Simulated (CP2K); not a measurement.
## KF: one setting at a time in CP2K

Simulated with CP2K 2026.2. This is a test of settings. The cell began as a measured structure and was relaxed with r2SCAN in plane waves (unnamed code). All runs are without spin polarisation.

It is cubic, Fm-3m (No. 225); conventional cell a = 5.318 Å, 18.80 Å³ an atom. K has 6 F at 2.66 Å; F has 6 K at 2.66 Å.

The base run uses PBE in the SZV-MOLOPT-SR basis.

```
&GLOBAL
 PROJECT run
 RUN_TYPE ENERGY_FORCE
 PRINT_LEVEL LOW
&END GLOBAL
&FORCE_EVAL
 METHOD QS
 STRESS_TENSOR ANALYTICAL
 &DFT
  BASIS_SET_FILE_NAME BASIS_MOLOPT
  POTENTIAL_FILE_NAME GTH_POTENTIALS
  &QS
   EXTRAPOLATION USE_GUESS
  &END QS
  &MGRID
   CUTOFF 700
   REL_CUTOFF 50
  &END MGRID
  &XC
   &XC_FUNCTIONAL PBE
   &END XC_FUNCTIONAL
  &END XC
  &KPOINTS
   SCHEME MONKHORST-PACK 5 5 5
   SYMMETRY F
   FULL_GRID F
  &END KPOINTS
  &SCF
   ADDED_MOS 8
   EPS_SCF 1e-6
   MAX_SCF 80
   &DIAGONALIZATION
   &END DIAGONALIZATION
   &MIXING
    METHOD BROYDEN_MIXING
    ALPHA 0.3
   &END MIXING
   &SMEAR
    METHOD FERMI_DIRAC
    ELECTRONIC_TEMPERATURE [K] 232
   &END SMEAR
   &PRINT
    &ITERATION_INFO
    &END ITERATION_INFO
   &END PRINT
  &END SCF
  &PRINT
   &BAND_STRUCTURE
    FILE_NAME bands.bs
    ADDED_MOS 6
    &KPOINT_SET
     UNITS B_VECTOR
     SPECIAL_POINT 0.00000000 0.00000000 0.00000000
     NPOINTS 0
    &END KPOINT_SET
    &KPOINT_SET
     UNITS B_VECTOR
     SPECIAL_POINT 0.50000000 0.00000000 0.50000000
     NPOINTS 0
    &END KPOINT_SET
    &KPOINT_SET
     UNITS B_VECTOR
     SPECIAL_POINT 0.62500000 0.25000000 0.62500000
     NPOINTS 0
    &END KPOINT_SET
    &KPOINT_SET
     UNITS B_VECTOR
     SPECIAL_POINT 0.37500000 0.37500000 0.75000000
     NPOINTS 0
    &END KPOINT_SET
    &KPOINT_SET
     UNITS B_VECTOR
     SPECIAL_POINT 0.50000000 0.50000000 0.50000000
     NPOINTS 0
    &END KPOINT_SET
    &KPOINT_SET
     UNITS B_VECTOR
     SPECIAL_POINT 0.50000000 0.25000000 0.75000000
     NPOINTS 0
    &END KPOINT_SET
   &END BAND_STRUCTURE
  &END PRINT
 &END DFT
 &SUBSYS
  &CELL
   A 3.76033259 0.00000000 0.00000000
   B 1.88016630 3.25654355 0.00000000
   C 1.88016630 1.08551452 3.07029870
  &END CELL
  &COORD
   SCALED
   K 0.00000000 0.00000000 0.00000000
   F 0.50000000 0.50000000 0.50000000
  &END COORD
  &KIND K
   BASIS_SET SZV-MOLOPT-SR-GTH
   POTENTIAL GTH-PBE
  &END KIND
  &KIND F
   BASIS_SET SZV-MOLOPT-SR-GTH
   POTENTIAL GTH-PBE
  &END KIND
 &END SUBSYS
 &PRINT
  &STRESS_TENSOR
  &END STRESS_TENSOR
  &FORCES
  &END FORCES
 &END PRINT
&END FORCE_EVAL
```

Command: `cp2k.psmp -i run.inp`. It took 7.4 s on 2 threads of Arm Neoverse V2 (shared host), peak memory 0.27 GiB.

It converged with a gap of 3.60 eV and a pressure of 6.15 GPa (positive in compression). Pressures on CP2K's grid carry noise of some tenths of a GPa.

Each further run moved one setting: ELECTRONIC_TEMPERATURE (smearing temperature in K); EPS_SCF (SCF threshold); XC_FUNCTIONAL (functional, with the PBE potentials kept); KPOINTS (Monkhorst-Pack mesh); ALPHA (mixing weight); REL_CUTOFF (grid cutoff relative to the Gaussians, in Ry). Changes are from the base run, which isn't itself converged in every setting; energies of another Hamiltonian, functional, basis or charge aren't compared, and those at a high electronic temperature are mostly its entropy term. CP2K's gap is over the listed points.

| setting | how it ended | gap change (eV) | energy change (meV/atom) | pressure change (GPa) | time (s) |
| --- | --- | --- | --- | --- | --- |
| ELECTRONIC_TEMPERATURE = 3000 | converged | 0.00 | -0.1 | 0.01 | 8 |
| EPS_SCF = 1e-9 | converged | 0.00 | 0.0 | 0.00 | 10 |
| XC_FUNCTIONAL = BLYP | converged | 0.07 | – | 0.34 | 6 |
| KPOINTS = 2x2x2 | converged | 0.08 | -34.8 | -0.19 | 4.8 |
| ALPHA = 0.6 | converged | 0.00 | 0.0 | 0.00 | 5.4 |
| REL_CUTOFF = 10 (poor on purpose) | converged | -0.27 | -684.8 | 5.85 | 6.1 |

ELECTRONIC_TEMPERATURE = 3000 changes nothing that matters here. EPS_SCF = 1e-9 changes nothing that matters here. ALPHA = 0.6 changes nothing that matters here.
